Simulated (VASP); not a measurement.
Input of a VASP 6.6.1 run:

The input INCAR:

```
SYSTEM = NbIr3
PREC = Accurate ; ENCUT = 520
EDIFF = 1E-6 ; ISMEAR = -1
SIGMA = 0.1 ; LREAL = .False.
LASPH = .True. ; NELM = 100
ALGO = Normal ; ISIF = 2
LWAVE = .False. ; LCHARG = .False.
NBANDS = 28
```

File KPOINTS:

```
Automatic mesh
0
Gamma
  6 6 6
  0 0 0
```

The input POSCAR:

```
NbIr3
1.0
    3.8930000000      0.0000000000      0.0000000000
    0.0000000000      3.8930000000      0.0000000000
    0.0000000000      0.0000000000      3.8930000000
Nb Ir
1 3
Direct
    0.0000000000      0.0000000000      0.0000000000
    0.0000000000      0.5000000000      0.5000000000
    0.5000000000      0.0000000000      0.5000000000
    0.5000000000      0.5000000000      0.0000000000
```

Potentials or basis: VASP PAW LDA potentials, release 64 (Nb_sv, Ir).

Command:

```console
$ cat potpaw_LDA.64/Nb_sv/POTCAR potpaw_LDA.64/Ir/POTCAR > POTCAR
$ mpirun -np 1 vasp_std > vasp.out
```

Q: What does it give for the band gap on the k mesh?

A: None (metal or under the smearing width).

Q: Predict the pressure.

A: -7.0 GPa.

The run has no spin-orbit coupling, so splittings on Ir are missing.

Timing: the LDA single point behind this (4 atoms in its input) took 28 s of wall time on one MPI rank of Intel Xeon 6975P-C (Granite Rapids). The host was shared with other jobs.
